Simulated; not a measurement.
**Cs2NaYF6: further runs on the relaxed cell**

Aim: for Cs2NaYF6, relax it again with other functionals.

The COD entry's cell or inner coordinates are ideal or old and differ from later refinements, so a difference from it is no clean test against experiment.

Program: an electronic-structure code. Level of theory: DFT PBE, scalar-relativistic, plane waves, PAW. These are calculated values, not measurements.

1 further run of the same task is left out (set aside as unsound or not needed).

## (1) The structure to begin with

The structure is cubic, space group Fm-3m (No. 225). Conventional cell: a = 9.200 Å, b = 9.200 Å, c = 9.200 Å, α = 90.00°, β = 90.00°, γ = 90.00°. Cs (site symmetry -43m) has 12 F at 3.25 Å as nearest neighbours. Na (site symmetry m-3m) is surrounded by 6 F at 2.41 Å. Around Y (site symmetry m-3m) lie 6 F at 2.19 Å. Around F (site symmetry 4mm) lie 1 Y at 2.19 Å and 1 Na at 2.41 Å.

Structure file:

```xyz
10
Lattice="0.0000 4.6001 4.6001 4.6001 0.0000 4.6001 4.6001 4.6001 0.0000" Properties=species:S:1:pos:R:3 pbc="T T T"
Cs    2.3000    2.3000    2.3000
Cs    6.9001    6.9001    6.9001
Na    4.6001    4.6001    4.6001
Y     0.0000    0.0000    0.0000
F     2.1917    4.6001    4.6001
F     4.6001    2.1917    4.6001
F     7.0084    4.6001    4.6001
F     4.6001    7.0084    4.6001
F     4.6001    4.6001    2.1917
F     4.6001    4.6001    7.0084
```

It is the result of an earlier relaxation at this level (volume 19.47 Å³/atom; gap on the mesh: 6.89 eV).

## (2) The cell under PBEsol

input.yaml

```yaml
crystal:
  lattice:
    - [0.0, 4.6000578039, 4.6000578039]
    - [4.6000578039, 0.0, 4.6000578039]
    - [4.6000578039, 4.6000578039, 0.0]
  atoms:
    - { symbol: Cs, position: [0.25, 0.25, 0.25] }
    - { symbol: Cs, position: [0.75, 0.75, 0.75] }
    - { symbol: Na, position: [0.5, 0.5, 0.5] }
    - { symbol: "Y", position: [0.0, 0.0, 0.0] }
    - { symbol: F, position: [0.7617742108, 0.2382257892, 0.2382257892] }
    - { symbol: F, position: [0.2382257892, 0.7617742108, 0.2382257892] }
    - { symbol: F, position: [0.2382257892, 0.7617742108, 0.7617742108] }
    - { symbol: F, position: [0.7617742108, 0.2382257892, 0.7617742108] }
    - { symbol: F, position: [0.2382257892, 0.2382257892, 0.7617742108] }
    - { symbol: F, position: [0.7617742108, 0.7617742108, 0.2382257892] }
basis:
  ecutwfc: 420
kpoints:
  mp_grid: { grid: [4, 4, 4] }
hamiltonian:
  xc: pbesol
scf:
  occupations: { method: gaussian, width: 0.02 }
output:
  forces: true
  stress: true
  eigenvalues: true
relax:
  adjacent_minimum: "off"
  f_tol: 0.005
  max_steps: 50
  cell: { stress_tol: 0.05 }
```

Command:

```bash
dft run input.yaml --threads 2 --pin off --max-ram 5120MiB --backend cpu --events-out ev --progress --plain --runs-dir out
```

Standard output:

```text
Warning: RAYON_NUM_THREADS=2 ignored (pool sized by the plan → 2); use --threads N
Engine: dft, x86_64-unknown-linux-gnu
Pseudopotentials: kind: paw
Pseudopotential: Cs, paw, valence charge 9, recommended cutoff 420 eV (normal), Cs.paw
Pseudopotential: Na, paw, valence charge 9, recommended cutoff 420 eV (normal), Na.paw
Pseudopotential: Y, paw, valence charge 11, recommended cutoff 420 eV (normal), Y.paw
Pseudopotential: F, paw, valence charge 7, recommended cutoff 420 eV (normal), F.paw
Functional definition: PBEsol
  exchange = pbesol_x
  correlation = pbesol_c
Crystal: 10 atoms, lattice volume = 194.679 Å³
Basis set: ecut = 420 eV, 3839 PW (Γ), exchange–correlation on 90×90×90 points (8 copies of the dense FFT grid, shifted against one another)
Bands: 50, of which v1, the nominal top of the filled ones, is band 40 counted from 1 (39 counted from 0)
Symmetry: 48 space group operations
Space group: Fm-3m (ITA 225), of the structure as read, at distance tolerance 5.8e-5 Å
k-points: 8 of 64
Non-local potential: Cs, projectors of the file, l = 0: 3, l = 1: 2, l = 2: 2, l = 3: 2
Non-local potential: Na, projectors of the file, l = 0: 3, l = 1: 2, l = 2: 1
Non-local potential: Y, projectors of the file, l = 0: 3, l = 1: 2, l = 2: 2, l = 3: 1
Non-local potential: F, projectors of the file, l = 0: 2, l = 1: 2, l = 2: 1
PAW form: soft (Blöchl's): semilocal exchange-correlation on the pseudo side does not see the compensation charge
PAW frozen core: Cs, regenerated for the run's functional, and the local potential with it (the file was generated under x = pbe(κ = 0.804, μ = 0.2195149727645171), c = pbe(β = 0.06672455060314922))
PAW frozen core: Na, regenerated for the run's functional, and the local potential with it (the file was generated under x = pbe(κ = 0.804, μ = 0.2195149727645171), c = pbe(β = 0.06672455060314922))
PAW frozen core: Y, regenerated for the run's functional, and the local potential with it (the file was generated under x = pbe(κ = 0.804, μ = 0.2195149727645171), c = pbe(β = 0.06672455060314922))
PAW frozen core: F, regenerated for the run's functional, and the local potential with it (the file was generated under x = pbe(κ = 0.804, μ = 0.2195149727645171), c = pbe(β = 0.06672455060314922))
PAW one-centre angular grid: Cs, 194 points (default); XC on 64 Gauss nodes
PAW one-centre angular grid: Na, 110 points (default); XC on 64 Gauss nodes
PAW one-centre angular grid: Y, 590 points (default); XC on 64 Gauss nodes
PAW one-centre angular grid: F, 110 points (default); XC on 64 Gauss nodes
Initial density: superposition of atomic densities (neutral atoms: chi_scale 0, normalization atom), corrected by the library's trained network
Initial wavefunctions: pseudopotential atomic-orbital guess
Functional: x = pbesol(κ = 0.804, μ = 0.12345679012345678), c = pbesol(β = 0.046)
SCF iter   1: F=—  HF=-21261.816136 eV  |F-HF|=—  |Δ(HF+E_count)|=         —  Δρ=1.13e-2  dr2=1.67e-1  ethr=1.77e-3  ⟨swp⟩=8.4  Hψ=1866  notcnv=0  defer=2
preconditioner: auto → Resta (q_TF=auto, 2.352 Å⁻¹)  ε∞=2.9  [insulator: Δε(μ)=6.545 eV  Ē_g=16.684 eV  σ=0.020 eV  W_gap=1.00  n_scr=50 (ndim 8)  ℏωp=23.2 eV  f_vac=0.059  D(μ)=0.00/eV (n_scr^D=0)  ε∞_Penn≈2.9]
SCF iter   2: F=—  HF=-21261.773038 eV  |F-HF|=—  |Δ(HF+E_count)|=   4.31e-2  Δρ=3.20e-3  dr2=8.80e-3  ethr=2.09e-4  ⟨swp⟩=2.4  Hψ=787  notcnv=0  defer=19
SCF iter   3: F=—  HF=-21261.770979 eV  |F-HF|=—  |Δ(HF+E_count)|=   2.06e-3  Δρ=6.48e-4  dr2=6.04e-4  ethr=1.10e-5  ⟨swp⟩=2.0  Hψ=672  notcnv=0  defer=19
SCF iter   4: F=—  HF=-21261.771228 eV  |F-HF|=—  |Δ(HF+E_count)|=   2.48e-4  Δρ=1.29e-4  dr2=2.51e-5  ethr=7.55e-7  ⟨swp⟩=3.0  Hψ=716  notcnv=0  defer=19
SCF iter   5: F=—  HF=-21261.771496 eV  |F-HF|=—  |Δ(HF+E_count)|=   2.68e-4  Δρ=2.75e-5  dr2=1.55e-6  ethr=3.13e-8  ⟨swp⟩=2.0  Hψ=620  notcnv=0  defer=19
SCF iter   6: F=-21261.771498 eV  HF=-21261.771498 eV  |F-HF|=5.35e-8  |Δ(HF+E_count)|=   2.69e-6  Δρ=6.51e-6  dr2=7.61e-8  ethr=1.25e-10  ⟨swp⟩=10.9  Hψ=1846  notcnv=0
SCF 1 converged in 6 iterations: F = -21261.771498 eV  dr2 = 7.61e-8
relax step   1: F+E_penalty+E_count = -21261.77149829 eV  Δ(F+E_penalty+E_count) = +0.000e0 eV  max|allowed force component| = 1.814e-1 eV/Å  Δτ_max = 0.0000 Å  P = -2.367 GPa  Ω = 194.679 Å³  (6 SCF iters, dr2 threshold 1.00e-7 eV, accepted)
Crystal: 10 atoms, lattice volume = 185.801 Å³
Basis set: ecut = 420 eV, 3695 PW (Γ), exchange–correlation on 90×90×90 points (8 copies of the dense FFT grid, shifted against one another)
Initial density: handed on by an earlier stage of this run
Initial wavefunctions: those handed on with the density
iter 1 solved again at ethr=3.88e-5 eV; its pass at ethr=3.10e-3 eV (dr2=3.10e-2 eV) is discarded
SCF iter   1: F=—  HF=-21261.871329 eV  |F-HF|=—  |Δ(HF+E_count)|=         —  Δρ=3.61e-3  dr2=3.23e-2  ethr=3.88e-5  ⟨swp⟩=2.5  Hψ=2039  notcnv=0
preconditioner: auto → Resta (q_TF=auto, 2.371 Å⁻¹)  ε∞=3.0  [insulator: Δε(μ)=6.910 eV  Ē_g=16.947 eV  σ=0.020 eV  W_gap=1.00  n_scr=50 (ndim 8)  ℏωp=23.7 eV  f_vac=0.035  D(μ)=0.00/eV (n_scr^D=0)  ε∞_Penn≈3.0]
SCF iter   2: F=—  HF=-21261.861521 eV  |F-HF|=—  |Δ(HF+E_count)|=   9.81e-3  Δρ=2.13e-3  dr2=4.49e-3  ethr=3.88e-5  ⟨swp⟩=3.0  Hψ=696  notcnv=0
SCF iter   3: F=—  HF=-21261.860072 eV  |F-HF|=—  |Δ(HF+E_count)|=   1.45e-3  Δρ=7.22e-4  dr2=1.14e-3  ethr=5.61e-6  ⟨swp⟩=2.0  Hψ=626  notcnv=0
SCF iter   4: F=—  HF=-21261.859680 eV  |F-HF|=—  |Δ(HF+E_count)|=   3.93e-4  Δρ=1.61e-4  dr2=5.83e-5  ethr=1.42e-6  ⟨swp⟩=2.1  Hψ=616  notcnv=0
SCF iter   5: F=—  HF=-21261.859902 eV  |F-HF|=—  |Δ(HF+E_count)|=   2.23e-4  Δρ=3.40e-5  dr2=2.15e-6  ethr=7.29e-8  ⟨swp⟩=2.0  Hψ=613  notcnv=0
SCF iter   6: F=-21261.859903 eV  HF=-21261.859903 eV  |F-HF|=2.26e-8  |Δ(HF+E_count)|=   5.95e-7  Δρ=8.69e-6  dr2=1.86e-7  ethr=1.25e-9  ⟨swp⟩=7.0  Hψ=1700  notcnv=0
SCF 2 converged in 6 iterations: F = -21261.859903 eV  dr2 = 1.86e-7
relax step   2: F+E_penalty+E_count = -21261.85990266 eV  Δ(F+E_penalty+E_count) = -8.840e-2 eV  max|allowed force component| = 1.640e-1 eV/Å  Δτ_max = 0.0003 Å  P = +0.043 GPa  Ω = 185.801 Å³  energy of the carried Pulay correction = +2.155e-2 eV  (6 SCF iters, dr2 threshold 1.00e-6 eV, accepted)
Crystal: 10 atoms, lattice volume = 183.662 Å³
Basis set: ecut = 420 eV, 3647 PW (Γ), exchange–correlation on 90×90×90 points (8 copies of the dense FFT grid, shifted against one another)
iter 1 solved again at ethr=7.41e-6 eV; its pass at ethr=3.10e-3 eV (dr2=5.93e-3 eV) is discarded
SCF iter   1: F=—  HF=-21261.874945 eV  |F-HF|=—  |Δ(HF+E_count)|=         —  Δρ=2.51e-3  dr2=5.91e-3  ethr=7.41e-6  ⟨swp⟩=2.2  Hψ=2013  notcnv=0
preconditioner: auto → Resta (q_TF=auto, 2.375 Å⁻¹)  ε∞=3.0  [insulator: Δε(μ)=7.028 eV  Ē_g=16.973 eV  σ=0.020 eV  W_gap=1.00  n_scr=50 (ndim 8)  ℏωp=23.9 eV  f_vac=0.034  D(μ)=0.00/eV (n_scr^D=0)  ε∞_Penn≈3.0]
SCF iter   2: F=—  HF=-21261.873062 eV  |F-HF|=—  |Δ(HF+E_count)|=   1.88e-3  Δρ=1.16e-3  dr2=9.07e-4  ethr=7.39e-6  ⟨swp⟩=2.0  Hψ=603  notcnv=0
SCF iter   3: F=—  HF=-21261.873036 eV  |F-HF|=—  |Δ(HF+E_count)|=   2.64e-5  Δρ=4.35e-4  dr2=1.63e-4  ethr=1.13e-6  ⟨swp⟩=2.0  Hψ=678  notcnv=0
SCF iter   4: F=—  HF=-21261.872996 eV  |F-HF|=—  |Δ(HF+E_count)|=   3.94e-5  Δρ=1.18e-4  dr2=1.03e-5  ethr=2.04e-7  ⟨swp⟩=2.0  Hψ=544  notcnv=0
SCF iter   5: F=-21261.872995 eV  HF=-21261.872995 eV  |F-HF|=1.47e-8  |Δ(HF+E_count)|=   1.54e-6  Δρ=1.38e-5  dr2=2.20e-7  ethr=1.25e-9  ⟨swp⟩=4.4  Hψ=1798  notcnv=0
SCF 3 converged in 5 iterations: F = -21261.872995 eV  dr2 = 2.20e-7
relax step   3: F+E_penalty+E_count = -21261.87299457 eV  Δ(F+E_penalty+E_count) = -1.309e-2 eV  max|allowed force component| = 3.471e-3 eV/Å  Δτ_max = 0.0172 Å  P = +0.020 GPa  Ω = 183.662 Å³  energy of the carried Pulay correction = +2.689e-2 eV  (5 SCF iters, dr2 threshold 1.00e-6 eV, accepted)
[... 10 lines left out ...]
relax step   4: F+E_penalty+E_count = -21261.85409945 eV  Δ(F+E_penalty+E_count) = +1.890e-2 eV  max|allowed force component| = 3.988e-3 eV/Å  Δτ_max = 0.0000 Å  P = -0.210 GPa  Ω = 183.662 Å³  stress off target by 2.10e-1 GPa  SCF on the basis re-selected at this cell (its energy is not comparable with the rows above)  (6 SCF iters)
[... 11 lines left out ...]
relax step   5: F+E_penalty+E_count = -21261.85734480 eV  Δ(F+E_penalty+E_count) = -3.245e-3 eV  max|allowed force component| = 1.283e-3 eV/Å  Δτ_max = 0.0026 Å  P = +0.022 GPa  Ω = 182.609 Å³  energy of the carried Pulay correction = +2.647e-3 eV  (5 SCF iters, dr2 threshold 1.10e-7 eV, accepted)
iter 1 solved again at ethr=5.23e-8 eV; its pass at ethr=3.10e-3 eV (dr2=4.18e-5 eV) is discarded
SCF iter   1: F=—  HF=-21261.854065 eV  |F-HF|=—  |Δ(HF+E_count)|=         —  Δρ=5.99e-5  dr2=9.93e-7  ethr=5.23e-8  ⟨swp⟩=3.6  Hψ=3097  notcnv=0
preconditioner: auto → Resta (q_TF=auto, 2.378 Å⁻¹)  ε∞=3.0  [insulator: Δε(μ)=7.086 eV  Ē_g=16.999 eV  σ=0.020 eV  W_gap=1.00  n_scr=50 (ndim 8)  ℏωp=24.0 eV  f_vac=0.030  D(μ)=0.00/eV (n_scr^D=0)  ε∞_Penn≈3.0]
SCF iter   2: F=—  HF=-21261.854334 eV  |F-HF|=—  |Δ(HF+E_count)|=   2.69e-4  Δρ=2.58e-5  dr2=3.23e-7  ethr=1.24e-9  ⟨swp⟩=2.0  Hψ=720  notcnv=0
SCF iter   3: F=—  HF=-21261.854335 eV  |F-HF|=—  |Δ(HF+E_count)|=   1.40e-7  Δρ=1.23e-5  dr2=3.93e-8  ethr=4.04e-10  ⟨swp⟩=2.0  Hψ=516  notcnv=0
SCF iter   4: F=—  HF=-21261.854335 eV  |F-HF|=—  |Δ(HF+E_count)|=   4.60e-8  Δρ=6.09e-7  dr2=7.61e-10  ethr=4.91e-11  ⟨swp⟩=2.0  Hψ=544  notcnv=0
SCF iter   5: F=—  HF=-21261.854335 eV  |F-HF|=—  |Δ(HF+E_count)|=  2.80e-10  Δρ=1.98e-7  dr2=1.53e-10  ethr=1.00e-12  ⟨swp⟩=5.0  Hψ=1446  notcnv=0
SCF iter   6: F=-21261.854335 eV  HF=-21261.854335 eV  |F-HF|=7.28e-12  |Δ(HF+E_count)|=  7.64e-11  Δρ=6.67e-8  dr2=8.23e-12  ethr=1.00e-12  ⟨swp⟩=4.0  Hψ=1255  notcnv=0
SCF 6 converged in 6 iterations: F = -21261.854335 eV  dr2 = 8.23e-12
relax step   6: F+E_penalty+E_count = -21261.85433468 eV  Δ(F+E_penalty+E_count) = +3.010e-3 eV  max|allowed force component| = 1.145e-3 eV/Å  Δτ_max = 0.0000 Å  P = +0.004 GPa  Ω = 182.609 Å³  stress off target by 4.40e-3 GPa  SCF on the basis re-selected at this cell (its energy is not comparable with the rows above)  (6 SCF iters)
basis re-selected at this cell: Δ(F+E_penalty+E_count) = +3.010e-3 eV, ΔP = -0.018 GPa vs the last step (what re-selecting the basis moved, of the pressure what is left beyond the Pulay correction that the steps carried, after the strain that the cell walked since its last selection, with what the two solves' SCF thresholds leave and, on support functions, any second-order correction that the steps lacked; it is no measure of the basis error at this ecutwfc). This SCF's stress stands 4.40e-3 GPa from its target on what of the cell is left free (relax.cell.stress_tol is 5.00e-2 GPa) and its largest allowed force component is 1.14e-3 eV/Å (relax.f_tol is 5.00e-3 eV/Å): within both
SCF converged after 6 iterations
Free energy (F): -21261.854335 eV
Harris-Foulkes:  -21261.854335 eV  (|F-HF|=7.28e-12)
Internal energy: -21261.854335 eV  (E = F + TS)
E sigma→0 (E₀):  -21261.854335 eV
Fermi energy:    5.843510 eV
--- Per-component energies (eV) ---
  E_band       = -571.421884
  E_kinetic    = 1952.957394
  E_local      = -6265.887764  (includes V_loc(G=0)·N_el)
  E_nonlocal   = 671.781384
  E_hartree    = 2358.382177
  E_xc         = -1032.967437
  E_vxc        = -1115.903230  (∫ρ·V_xc dr)
  E_paw        = -14155.235470  (= ΣΔE_a)
  E_vpaw       = -531.145983  (= ΣTr[D̂ρ^β])
  E_aug_tail   = 0.012135  (compensation charges beyond the density's cutoff)
  E_ewald      = -4791.643195
  E_core_change = 0.746442  (= ΣΔE_core)
  E_smearing   = -0.000000  (= −TS)
  E_closure    = -0.000000  (closes the sum)
  Σ components = -21261.854335   (vs F -21261.854335, Δ=0.00e0)
--- Forces (eV/Å), atoms counted from 1 ---
  atom   1  Cs    -0.00000000     0.00000000     0.00000000
  atom   2  Cs     0.00000000    -0.00000000    -0.00000000
  atom   3  Na     0.00000000    -0.00000000     0.00000000
  atom   4  Y      0.00000000     0.00000000     0.00000000
  atom   5  F      0.00114464     0.00000000     0.00000000
  atom   6  F     -0.00000000     0.00114464     0.00000000
  atom   7  F     -0.00114464    -0.00000000    -0.00000000
  atom   8  F     -0.00000000    -0.00114464    -0.00000000
  atom   9  F     -0.00000000    -0.00000000     0.00114464
  atom  10  F      0.00000000    -0.00000000    -0.00114464
  max |Σ_I F_I| component: 1.16e-18 eV/Å
--- Stress (GPa, compression-positive) ---
        0.004405      -0.000000      -0.000000
       -0.000000       0.004405      -0.000000
       -0.000000      -0.000000       0.004405
  P = ⅓ Tr σ = 0.0044 GPa (0.044 kbar)
--- Band table (eV; the first three rows and the last of 8) ---
  k-point 0: bands = ["-44.1043", "-35.4171", "-17.6493", "-17.6493", "-17.6493", "-16.8602", "-16.6892", "-16.6892", "-16.1855", "-16.1855", "-16.1855", "-14.8258", "-14.7881", "-14.4366", "-14.4366", "-14.4366", "-2.3214", "-2.3214", "-2.3214", "-1.8033", "-1.8033", "-1.8033", "0.5538", "0.9291", "0.9291", "1.7346", "1.7346", "1.7346", "1.7606", "1.7606", "1.7606", "1.8847", "1.8847", "1.8847", "2.2480", "2.2480", "2.2480", "2.3005", "2.3005", "2.3005", "9.3864", "10.5784", "10.5784", "10.6048", "10.6048", "10.6048", "11.3183", "11.3183", "11.3183", "14.2049"]
  k-point 1: bands = ["-44.1043", "-35.4170", "-17.6575", "-17.6285", "-17.6285", "-16.8680", "-16.7721", "-16.7721", "-16.1259", "-16.1163", "-16.1163", "-14.8384", "-14.8148", "-14.4589", "-14.4434", "-14.4434", "-2.2083", "-2.2083", "-2.0780", "-1.8299", "-1.8299", "-1.7066", "0.6926", "0.8688", "0.8688", "1.4104", "1.5669", "1.6074", "1.6074", "1.8142", "1.8142", "1.8792", "1.8792", "1.9344", "1.9350", "2.1761", "2.1761", "2.2459", "2.2623", "2.2623", "10.0694", "10.6272", "10.6272", "10.6597", "11.0663", "11.0663", "11.7058", "11.7651", "11.7651", "13.5582"]
  k-point 2: bands = ["-44.1043", "-35.4170", "-17.6654", "-17.6053", "-17.6053", "-16.8740", "-16.8444", "-16.8444", "-16.0654", "-16.0598", "-16.0598", "-14.8579", "-14.8378", "-14.4808", "-14.4504", "-14.4504", "-2.0049", "-2.0049", "-1.9442", "-1.9442", "-1.7021", "-1.6804", "0.7969", "0.8109", "0.8109", "1.2090", "1.2896", "1.4921", "1.4921", "1.5834", "1.7714", "1.7714", "1.9542", "1.9542", "2.0147", "2.1536", "2.1536", "2.1618", "2.1819", "2.1819", "10.6655", "10.6655", "10.8404", "11.2862", "11.3562", "12.0680", "12.0680", "12.1577", "12.1577", "12.9762"]
  k-point 7: bands = ["-44.1043", "-35.4170", "-17.6632", "-17.6632", "-17.6231", "-16.8497", "-16.7398", "-16.6947", "-16.1844", "-16.1844", "-16.0607", "-14.8615", "-14.8615", "-14.4645", "-14.4287", "-14.4287", "-1.9811", "-1.9484", "-1.8734", "-1.8734", "-1.6115", "-1.5636", "0.5363", "0.8142", "1.0431", "1.0431", "1.0432", "1.4152", "1.5904", "1.5904", "1.7327", "1.8991", "1.8991", "1.9563", "1.9588", "1.9588", "1.9853", "2.0314", "2.2248", "2.2248", "10.8241", "10.8241", "10.8466", "11.5097", "11.6935", "11.6935", "11.8407", "12.3972", "12.3972", "13.4418"]
--- Relaxed structure (4 steps of the walk, 4 accepted, 2 SCFs on fresh bases) ---
  F+E_penalty+E_count = -21261.85433468 eV   max|allowed force component| = 1.145e-3 eV/Å   (the final SCF, on the basis selected at the relaxed cell)
  cell:  # Å, volume = 182.6093 Å³
    - [1.1273510622781494e-33, 4.502954873193289, 4.502954873193289]
    - [4.502954873193289, -1.0381820517024765e-33, 4.502954873193289]
    - [4.502954873193289, 4.502954873193289, -5.095372032895589e-34]
  atoms:
    - { symbol: Cs, position: [0.24999999999999997, 0.24999999999999997, 0.24999999999999997] }
    - { symbol: Cs, position: [0.75, 0.75, 0.75] }
    - { symbol: Na, position: [0.49999999999999994, 0.49999999999999994, 0.49999999999999994] }
    - { symbol: Y, position: [2.7635023328652375e-19, -5.3620194518281444e-20, -1.1607888263847598e-19] }
    - { symbol: F, position: [0.75959385010293, 0.24040614989706993, 0.24040614989706993] }
    - { symbol: F, position: [0.24040614989706993, 0.75959385010293, 0.24040614989706993] }
    - { symbol: F, position: [0.24040614989706965, 0.7595938501029302, 0.7595938501029302] }
    - { symbol: F, position: [0.7595938501029302, 0.24040614989706965, 0.7595938501029302] }
    - { symbol: F, position: [0.2404061498970699, 0.2404061498970699, 0.75959385010293] }
    - { symbol: F, position: [0.7595938501029302, 0.7595938501029302, 0.24040614989706965] }
```

Run time: 59 s. Hardware: 2 threads of AMD EPYC (Zen 3), shared host; peak memory 0.56 GiB.

The steps of the relaxation:

| step | E - E(step 1) (eV/cell) | largest force component (eV/Å) | pressure (GPa) | volume (Å³) |
| --- | --- | --- | --- | --- |
| 1 | 0.0000 | 0.1814 | -2.37 | 194.68 |
| 2 | -0.0884 | 0.1640 | 0.04 | 185.80 |
| 3 | -0.1015 | 0.0035 | 0.02 | 183.66 |
| 4 | -0.0826 | 0.0040 | -0.21 | 183.66 |
| 5 | -0.0858 | 0.0013 | 0.02 | 182.61 |
| 6 | -0.0828 | 0.0011 | 0.00 | 182.61 |

Step 1 is the start. Steps 4, 6 each repeat the geometry before them on a plane-wave basis chosen anew, so the energy can jump there without any move.

Lengths and angles in the start's conventional setting:

|  | before | after | change |
| --- | --- | --- | --- |
| a (Å) | 9.200 | 9.006 | -2.1 % |
| b (Å) | 9.200 | 9.006 | -2.1 % |
| c (Å) | 9.200 | 9.006 | -2.1 % |
| volume (Å³/atom) | 19.47 | 18.26 | -6.2 % |
| shortest distance (Å) | 2.192 | 2.165 | -1.2 % |
| space group (0.01 Å) | Fm-3m | Fm-3m | same |

The run keeps the 48 symmetry operations of the start, so it could not have lowered the symmetry.

(Part 1 of 2 ends here.)
